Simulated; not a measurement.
# GdTe, space group Fm-3m: a comparison of magnetic orders

Program: the DFT code, driven from Python.

At the Python prompt:
```pycon
>>> from dataclasses import dataclass
>>> import dft as az
>>> import numpy as np
>>> from tabulate import tabulate
>>> @dataclass(frozen=True)
... class Options:
...     smearing: str = 'fermi_dirac'
...     k_length: int = 27
...     vdw: str = 'd4'
...     tolerance: float = 1e-06
...     n_empty: int = 12
...
>>> opts = Options()
>>> def count_gap(report):
...     # lowest empty less highest filled band, counting bands; zero where they overlap
...     return max(report.get('gap_by_band_count_ev') or 0.0, 0.0)
...
>>> CELL = [
...     (0.0, 3.112929, 3.112929),
...     (6.225857, 0.0, 6.225857),
...     (3.112929, 3.112929, 0.0),
... ]
>>> ATOMS = [
...     ('Gd', (0.0, 0.0, 0.0)),
...     ('Te', (0.5, 0.25, 0.5)),
...     ('Gd', (0.0, 0.5, 0.0)),
...     ('Te', (0.5, 0.75, 0.5)),
... ]
>>> def build(moments):
...     crystal = az.Crystal(lattice=az.Lattice.of(CELL))
...     for (symbol, position), moment in zip(ATOMS, moments):
...         crystal = crystal.atom(symbol, position, moment=moment or None)
...     return crystal
...
>>> # starting moments in muB, one an atom
>>> orders = {
...     'FM': [7, 0, 7, 0],
...     'AFM': [7, 0, -7, 0],
... }
>>> rows = []
>>> for label, moments in orders.items():
...     setup = (
...         build(moments).calculation()
...         .mixing('anderson')
...         .occupations(opts.smearing, width=10 * az.meV)
...         .kpoints(length=opts.k_length)
...         .functional(az.Functional.PBESOL, dispersion=opts.vdw)
...         .scf(tolerance=opts.tolerance, extra_bands=opts.n_empty)
...         .spin('collinear')
...         .band_table()
...     )
...     rep = setup.run(threads=1, pin='off').report
...     rows.append((label, rep['free_energy_ev'], rep['magnetization_mub'], rep['absolute_magnetization_mub'], max(abs(m) for m in rep['site_moments_mub']), count_gap(rep)))
...     print(label, 'site moments:', [round(m, 2) for m in rep['site_moments_mub']])
...
DeckWarning: basis.ecutwfc = 420 eV, auto-derived from the records' recommended cutoffs: set by Gd (normal level)
DeckWarning: the band count 46 (scf.n_extra_bands) hosts the net moment |M| = 14.0000 μB (N_el = 68) but caps the reachable moment at 2·n_bands − N_el = 24.0000 μB, below the 50 bands that the automatic rule leaves for it — a moment growing past the seed, or the majority channel's smearing tail, pins there with fewer empty majority states than that count leaves; raise or omit scf.n_extra_bands unless the cap is intended
FM site moments: [6.76, -0.04, 6.76, -0.04]
AFM site moments: [6.87, -0.0, -6.87, 0.0]
>>> # the same cell with no spin polarisation
>>> plain = (
...     build([0] * len(ATOMS)).calculation()
...     .mixing('anderson')
...     .occupations(opts.smearing, width=10 * az.meV)
...     .kpoints(length=opts.k_length)
...     .functional(az.Functional.PBESOL, dispersion=opts.vdw)
...     .scf(tolerance=opts.tolerance, extra_bands=opts.n_empty)
...     .band_table()
... )
>>> rep = plain.run(threads=1, pin='off').report
>>> rows.append(('NM', rep['free_energy_ev'], 0.0, 0.0, 0.0, count_gap(rep)))
>>> lowest = min(row[1] for row in rows)
>>> rows = [(row[0], 1000 * (row[1] - lowest) / 2, *row[2:]) for row in sorted(rows, key=lambda row: row[1])]
>>> print(tabulate(rows, headers=['order', 'meV/magnetic atom', 'net muB', 'absolute muB', 'largest site muB', 'gap by band count eV'], floatfmt='.4f', tablefmt='github'))
| order   |   meV/magnetic atom |   net muB |   absolute muB |   largest site muB |   gap by band count eV |
|---------|---------------------|-----------|----------------|--------------------|------------------------|
| AFM     |              0.0000 |    0.0000 |        14.1589 |             6.8702 |                 0.0000 |
| FM      |             30.6850 |   13.5000 |        13.7371 |             6.7633 |                 0.0000 |
| NM      |           7212.1933 |    0.0000 |         0.0000 |             0.0000 |                 0.0000 |
>>> print('lowest of these starts:', rows[0][0])
lowest of these starts: AFM
```

In order of energy: antiferro- or ferrimagnetic (+0.0 meV an atom, largest site moment 6.87 μB), ferromagnetic (+15.3 meV an atom, largest site moment 6.76 μB) and non-magnetic (+3606.1 meV an atom, largest site moment 0.00 μB). These are the states reached from the starts typed.

Notes:
- These settings explore the input space; cutoff and mesh may be short of convergence.
- Open f shells: without a Hubbard U, without spin-orbit coupling; the state reached hangs on the start and needn't be the lowest.
- Without U the f states sit at the Fermi level and can close a real gap.
- Dispersion corrections can be off by several per cent in the lattices of metals, and by several GPa in the pressure at a fixed cell.
- For a metal this k-point mesh is coarse: on a finer one energies can move by several to tens of meV an atom and pressures by half a GPa or more, differences at one mesh by less.
- A gap by band count of zero or less means overlapping bands, a metal.
- The structure comes from a database of computed cells and needn't be a stable or known phase.
- Gaps and levels are Kohn-Sham values on a finite set of k-points, without spin-orbit coupling.
- Warnings are shown shortened and without file and line.
- Each row is the state reached from that start at the given structure, not necessarily the lowest of its order; other orders weren't tried.
- The whole script took 94 s on 1 thread of Arm Neoverse V2, on a shared host, peak memory 0.67 GiB.
